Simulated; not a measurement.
MnPt: the effect of functional

MnPt:

```xyz
2
Lattice="2.7722 0.0000 0.0000 0.0000 2.7722 0.0000 0.0000 0.0000 3.5853" Properties=species:S:1:pos:R:3 pbc="T T T"
Pt    1.3861    1.3861    1.7926
Mn    0.0000    0.0000    0.0000
```

The cell isn't the ideal one: volume scaled by 0.94.

Alike in all runs:

* Program: an electronic-structure code
* Task: single point
* Potentials or basis: built-in PAW
* k mesh: 9 × 9 × 7
* Occupations: fermi-dirac, width 0.05 eV
* Spin: collinear spin, ferromagnetic start
* Starting moments: [0.0, 4.0] μB

Question: One run gave: pressure 19.1 GPa; moment 4.36 μB. Which functional did it use?
A. LDA
B. r2SCAN
C. PBEsol

Answer: B.

```tsv
functional	cutoff	pressure (GPa)	moment (μB)
LDA	420 eV (not typed: the program's choice for these potentials)	-2.0	3.71
PBEsol	420 eV (not typed: the program's choice for these potentials)	6.8	3.91
r2SCAN	500 eV (not typed: the program's choice for these potentials)	19.1	4.36
```

Caveats: the PAW data sets come from PBE, with cores solved anew for the run's functional, which leaves a small shift of forces and pressure; the magnetic or orbital state may not be the lowest (some runs).

Wall time of the runs with 2 atoms in the input: PBEsol single point, 7.1 s; r2SCAN single point, 11 s; LDA single point, 14 s. They ran on 2 threads of AMD EPYC (Zen 3). This isn't a like-for-like benchmark. The hosts were shared with other jobs. The program was a development build.
